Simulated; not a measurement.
The system is MoH.

```xyz
4
Lattice="2.9290 0.0000 0.0000 -1.4645 2.5366 0.0000 0.0000 0.0000 5.1398" Properties=species:S:1:pos:R:3 pbc="T T T"
Mo    0.0000    0.0000    2.5699
Mo    0.0000    0.0000    0.0000
H     1.4645    0.8455    3.8548
H     0.0000    1.6910    1.2849
```

The cell comes from a database or a generator and needn't be the stable form of this composition.

| Item | Value |
| --- | --- |
| Program | unnamed code |
| Task | single point |
| Functional | PBE |
| Potentials or basis | built-in PAW |
| Cutoff | 420 eV (not typed: the program's choice for these potentials) |
| k mesh | 10 × 10 × 5 |
| Occupations | fermi-dirac, width 0.05 eV |
| Spin | no spin polarisation |

On this cell: pressure -3.3 GPa; largest force under 0.003 eV/Å; band gap on the k mesh none (metal or under the smearing width).

The same run follows on a disturbed copy (atoms moved at random, drawn with an rms of 0.05 Å):

```
CELL_PARAMETERS angstrom
2.92898 0.00000 0.00000
-1.46449 2.53657 0.00000
0.00000 0.00000 5.13978
ATOMIC_POSITIONS crystal
Mo 0.00964 0.98705 0.49505
Mo 0.00805 0.00334 0.00408
H 0.67166 0.34257 0.75164
H 0.32010 0.66496 0.24494
```

**Question.** What changes?

**Answer.** The energy (extrapolated to zero smearing) moves by +0.3 meV/atom; pressure -2.9 GPa; largest force 0.165 eV/Å; band gap on the k mesh none (metal or under the smearing width).

Forces in eV/Å, atoms in the order of the input:
```
Mo  -0.041  0.002 -0.139
Mo  -0.100  0.058  0.118
H    0.029 -0.057  0.007
H    0.112 -0.003  0.014
```

Stress tensor (GPa, compression positive):
```
-1.64 -0.22 -0.10
-0.22 -1.55  0.09
-0.10  0.09 -5.54
```

Of two timed runs behind this (PBE single point; inputs of 4 atoms), the shorter needed 1 s of wall time and the longer 5.2 s, on 2 threads of AMD EPYC 7R43 (Zen 3). Launch command: `dft run input.yaml --threads 2 --pin off --max-ram 5120MiB --backend cpu --events-out ev --progress --plain --runs-dir out`. The hosts were shared with other jobs. The program was a development build.
